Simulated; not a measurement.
Spin-resolved density of states of NiI₂ (R-3m)

The geometry is a structure as deposited in COD (the entry's cell lengths or inner coordinates differ somewhat from later room-temperature determinations), held fixed and not relaxed.

Settings: PBE, 10×10×10 k mesh, Fermi–Dirac smearing of 0.1 eV. LAPW is all-electron LAPW. Site moments are integrated in spheres about the atoms. DFT+U (Dudarev's form): U = 3.0 eV on Ni d.

The run was typed so:

```yaml
crystal:
  lattice:
    - [1.946, 1.1235236238, 6.5446666667]
    - [-1.946, 1.1235236238, 6.5446666667]
    - [0.0, -2.2470472477, 6.5446666667]
  atoms:
    - { symbol: Ni, position: [0.0, 0.0, 0.0], spin: 1.5 }
    - { symbol: I, position: [0.25, 0.25, 0.25] }
    - { symbol: I, position: [0.75, 0.75, 0.75] }
magnetization:
  spin_polarized: true
kpoints:
  mp_grid: { grid: [10, 10, 10] }
scf:
  occupations: { method: fermi_dirac, width: 0.1 }
hamiltonian:
  xc: pbe
  pseudopotentials: { kind: all_electron, lapw: { basis_error: 0.001 } }
  hubbard: { sites: [{ species: Ni, l: d, u_eff: 3 }] }
output:
  forces: true
  stress: true
  eigenvalues: true
  hubbard: { sites: [{ species: Ni, l: d }] }
  populations: true
  dos: { projected: true, de: 0.1, e_range: [-10, 8] }
```

Command: `dft run input.yaml --threads 2 --pin off --max-ram 6144MiB --backend cpu --events-out ev --progress --plain --runs-dir out`

Density of states, smoothed by a Gaussian of 0.15 eV:

| E − E_F (eV) | majority (states/eV/cell) | minority (states/eV/cell) |
| --- | --- | --- |
| -7.00 | 0.00 | 0.00 |
| -6.75 | 0.00 | 0.00 |
| -6.50 | 0.00 | 0.00 |
| -6.25 | 0.00 | 0.00 |
| -6.00 | 0.00 | 0.00 |
| -5.75 | 0.13 | 0.00 |
| -5.50 | 1.59 | 0.09 |
| -5.25 | 4.86 | 0.50 |
| -5.00 | 3.52 | 1.04 |
| -4.75 | 1.87 | 1.29 |
| -4.50 | 2.02 | 1.42 |
| -4.25 | 3.02 | 1.66 |
| -4.00 | 3.15 | 1.30 |
| -3.75 | 3.42 | 1.72 |
| -3.50 | 2.28 | 2.28 |
| -3.25 | 0.98 | 3.08 |
| -3.00 | 1.32 | 3.69 |
| -2.75 | 1.59 | 2.45 |
| -2.50 | 1.63 | 2.92 |
| -2.25 | 1.45 | 3.52 |
| -2.00 | 1.19 | 3.42 |
| -1.75 | 1.37 | 2.25 |
| -1.50 | 1.69 | 1.26 |
| -1.25 | 1.68 | 0.88 |
| -1.00 | 1.88 | 0.67 |
| -0.75 | 1.88 | 0.42 |
| -0.50 | 1.19 | 0.13 |
| -0.25 | 0.29 | 0.01 |
| 0.00 | 0.02 | 0.02 |
| 0.25 | 0.00 | 0.39 |
| 0.50 | 0.00 | 1.89 |
| 0.75 | 0.00 | 3.01 |
| 1.00 | 0.00 | 2.23 |
| 1.25 | 0.00 | 0.45 |
| 1.50 | 0.00 | 0.01 |
| 1.75 | 0.00 | 0.00 |
| 2.00 | 0.02 | 0.00 |
| 2.25 | 0.09 | 0.02 |
| 2.50 | 0.18 | 0.09 |
| 2.75 | 0.29 | 0.18 |
| 3.00 | 0.47 | 0.28 |
| 3.25 | 0.63 | 0.45 |
| 3.50 | 0.67 | 0.62 |
| 3.75 | 0.58 | 0.66 |
| 4.00 | 0.49 | 0.60 |
| 4.25 | 0.35 | 0.51 |
| 4.50 | 0.24 | 0.38 |

Task: What spin moment does the cell carry?

Result: 1.99 μB. Site moments (μB): Ni1 1.39, I2 0.23, I3 0.23.

Löwdin populations of d and f shells (filled inner shells left out):

```json
{"shell": "Ni1 3d", "up": "4.98", "down": "3.61"}
```

Spin–orbit coupling is left out although heavy atoms are present. These are results for the start and cell typed. The real compound can order otherwise, in a larger cell, or not at all, since semilocal functionals at zero temperature often overstate magnetism.

Cost: the run behind this (3 atoms in its input) took 2.1 min of wall time on 2 threads of Arm Neoverse V2, with a peak memory of 1.3 GiB. The host was shared with other jobs. The program was a development build.
